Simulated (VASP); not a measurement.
# CuNi under changes of volume

One of the cells (11.042 Å³/atom); the others are scaled copies at fixed shape and fractional positions:

```xyz
2
Lattice="1.2472 0.7201 4.0985 -1.2472 0.7201 4.0985 0.0000 -1.4401 4.0985" Properties=species:S:1:pos:R:3 pbc="T T T"
Cu    0.0000    0.0000    0.0000
Ni    0.0000    0.0000    6.1477
```

The cell comes from a database or a generator and needn't be the stable form of this composition.

```yaml
Program: VASP 6.6.1
Functional: PBE
Potentials_or_basis: VASP PAW PBE potentials, release 64 (Cu, Ni)
Cutoff: 520 eV
k_mesh: 12 × 12 × 12
Occupations: fermi-dirac, width 0.05 eV
Spin: collinear spin, ferromagnetic start
Starting_moments: "[0.6, 1.0] μB"
```

```csv
volume (Å³/atom),energy over the lowest point (meV/atom),pressure (GPa)
10.176,76.96,23.8
10.393,48.67,18.2
10.609,?,?
11.042,3.88,4.7
11.259,0.00,1.2
11.475,0.67,-1.9
```

Q: What does the run at 10.609 Å³/atom give?

A: Energy over the lowest point 27.57 meV/atom; pressure 13.2 GPa.

Worked out: A Birch-Murnaghan fit of order 3 (a polynomial in V^(-2/3)) to the other rows has its minimum at 11.33 Å³/atom with B0 = V·E''(V) = 171 GPa and B' = 4.8 at fixed shape and positions, which overstates the stiffness. It gives 27.62 meV/atom at 10.609 Å³/atom, against the run's 27.57, and -dE/dV = 13.2 GPa, against 13.2.

Energies are extrapolated to zero smearing.

Time and hardware: 6 timed runs behind this (PBE equation of state; inputs of 2 atoms) needed 4.8 to 13 min of wall time each (median 6.2 min), on one MPI rank of Intel Xeon Platinum 8488C (Sapphire Rapids). Launch command: `mpirun -np 1 vasp_std > vasp.out`. The hosts were shared with other jobs.
